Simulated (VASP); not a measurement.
Input of a VASP 6.6.1 run:

Contents of INCAR:

```
SYSTEM = MnS
  ALGO = Normal
  EDIFF = 1E-6
  ENCUT = 520
  GGA = PE
  ISIF = 2
  ISMEAR = 0
  LASPH = .True.
  LCHARG = .True.
  LELF = .True.
  LREAL = .False.
  LVHAR = .True.
  LWAVE = .False.
  NBANDS = 16
  NELM = 100
  PREC = Accurate
  SIGMA = 0.05
```

Contents of KPOINTS:

```
k-points
0
Gamma
  10 10 10
  0 0 0
```

The input POSCAR:

```
MnS
1.0
    0.0000000000      2.8000000000      2.8000000000
    2.8000000000      0.0000000000      2.8000000000
    2.8000000000      2.8000000000      0.0000000000
Mn S
1 1
Direct
    0.0000000000      0.0000000000      0.0000000000
    0.2500000000      0.2500000000      0.2500000000
```

Potentials or basis: VASP PAW PBE potentials, release 64 (Mn_pv, S).

Run with:

```console
$ cat potpaw_PBE.64/Mn_pv/POTCAR potpaw_PBE.64/S/POTCAR > POTCAR
$ mpirun -np 1 vasp_std > vasp.out
```

Estimate the band gap on the k mesh.

none (metal or under the smearing width).

Predict the pressure.

-20.9 GPa.

Caveat: so large a pressure means that the cell lies far from this level's equilibrium, or that cutoff or potentials fall short; the run has no spin polarisation; semilocal functionals often make such compounds metallic where correlation or magnetic order opens a gap, which also shifts bond lengths. With open d or f shells a metallic result of PBE can be an artefact of self-interaction; +U or a hybrid may open a gap.

Cost: the PBE single point behind this (2 atoms in its input) took 30 s on one MPI rank of Intel Xeon Platinum 8259CL (Skylake/Cascade Lake). The host was shared with other jobs, which can slow a run.
